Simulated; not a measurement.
The system is HfS2.

```
CELL_PARAMETERS angstrom
3.63966 0.00000 0.00000
-1.81983 3.15204 0.00000
0.00000 0.00000 6.05556
ATOMIC_POSITIONS crystal
Hf 0.00000 0.00000 0.00000
S 0.33333 0.66667 0.23605
S 0.66667 0.33333 0.76395
```

The cell is a database's computed one.

- Program: an electronic-structure code
- Task: relaxation of cell and atoms
- Functional: RPBE
- Potentials or basis: built-in PAW
- Cutoff: 420 eV (not typed: the program's choice for these potentials)
- k mesh: 8 × 8 × 5
- Occupations: fermi-dirac, width 0.05 eV
- Spin: no spin polarisation

At the start: volume 23.16 Å³/atom.

**Question.** Where does the relaxation end?

**Answer.** It ends after 13 steps and the volume is 29.96 Å³/atom (+29.4 %); space group P-3m1 (No. 164, to 0.05 Å).

The path:
| step | energy change (eV) | largest force (eV/Å) | volume (Å³) |
| --- | --- | --- | --- |
| 1 | 0.0000 | 0.3255 | 69.47 |
| 2 | -0.0634 | 0.1180 | 76.43 |
| 3 | -0.0877 | 0.0632 | 78.10 |
| 4 | -0.1012 | 0.0768 | 81.03 |
| 5 | -0.1037 | 0.0162 | 82.73 |
| 6 | -0.1038 | 0.0038 | 83.14 |
| 7 | -0.1110 | 0.0012 | 83.14 |
| 8 | -0.1138 | 0.0035 | 85.09 |
| 9 | -0.1151 | 0.0016 | 86.68 |
| 10 | -0.1156 | 0.0020 | 87.73 |
| 11 | -0.1157 | 0.0117 | 89.57 |
| 12 | -0.1157 | 0.0053 | 89.87 |
| 13 | -0.1168 | 0.0057 | 89.87 |

Final structure:
```
Hf S
1.0
     3.68840    0.00000    0.00000
    -1.84420    3.19425    0.00000
     0.00000    0.00000    7.62802
Hf S
1 2
Direct
  0.00000 0.00000 0.00000
  0.33333 0.66667 0.18980
  0.66667 0.33333 0.81020
```

Caveat: the volume moved by over 15 %; the plane-wave basis is chosen anew once the cell has moved, so the energies of steps on either side of that aren't comparable; this functional lacks dispersion, which binds the layers, so the pressure and a relaxed spacing across them are unreliable, and here the layers came unbound; the PAW data sets come from PBE, with cores solved anew for the run's functional, which leaves a small shift of forces and pressure.

Timing: the RPBE cell relaxation behind this (3 atoms in its input) took 22 s (wall time) on 2 threads of Arm Neoverse V2, with a peak memory of 0.4 GiB. Command: `dft run input.yaml --threads 2 --pin off --max-ram 5632MiB --backend cpu --events-out ev --progress --plain --runs-dir out`. The host was shared, so the time is rough. The program was a development build.
